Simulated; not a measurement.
The system is TlBr.

```
Tl Br
1.0
     0.00000    3.34204    3.34204
     3.34204    0.00000    3.34204
     3.34204    3.34204    0.00000
Tl Br
1 1
Direct
  0.00000 0.00000 0.00000
  0.50000 0.50000 0.50000
```

The cell comes from a database or a generator and needn't be the stable form of this composition.

| Quantity | Value |
| --- | --- |
| Program | unnamed code |
| Task | relaxation of cell and atoms |
| Functional | revPBE |
| Potentials or basis | all-electron LAPW, scalar-relativistic |
| Basis error allowed | 0.001 eV/atom |
| k mesh | 7 × 7 × 7 |
| Occupations | fermi-dirac, width 0.05 eV |
| Spin | no spin polarisation |

At the start: volume 37.33 Å³/atom.

**Question.** Where does the relaxation end?

**Answer.** Over 5 steps the energy falls by 24.9 meV/atom and the volume is 41.95 Å³/atom (+12.4 %); space group Fm-3m (No. 225, to 0.05 Å).

Step by step:
| step | energy change (eV) | largest force (eV/Å) | volume (Å³) |
| --- | --- | --- | --- |
| 1 | 0.0000 | 0.0000 | 74.66 |
| 2 | -0.0380 | 0.0000 | 79.18 |
| 3 | -0.0494 | 0.0000 | 83.01 |
| 4 | -0.0498 | 0.0000 | 83.90 |
| 5 | -0.0498 | 0.0000 | 83.90 |

Final structure:
```
Tl Br
1.0
     0.00000    3.47467    3.47467
     3.47467    0.00000    3.47467
     3.47467    3.47467    0.00000
Tl Br
1 1
Direct
  0.00000 0.00000 0.00000
  0.50000 0.50000 0.50000
```

Cost: the revPBE cell relaxation behind this (2 atoms in its input) took 23 s on one thread of Arm Neoverse V1, with a peak memory of 0.28 GiB. The command was `dft run input.yaml --threads 1 --pin off --max-ram 3072MiB --backend cpu --events-out ev --progress --plain --runs-dir out`. The host was shared with other jobs. The program was a development build.
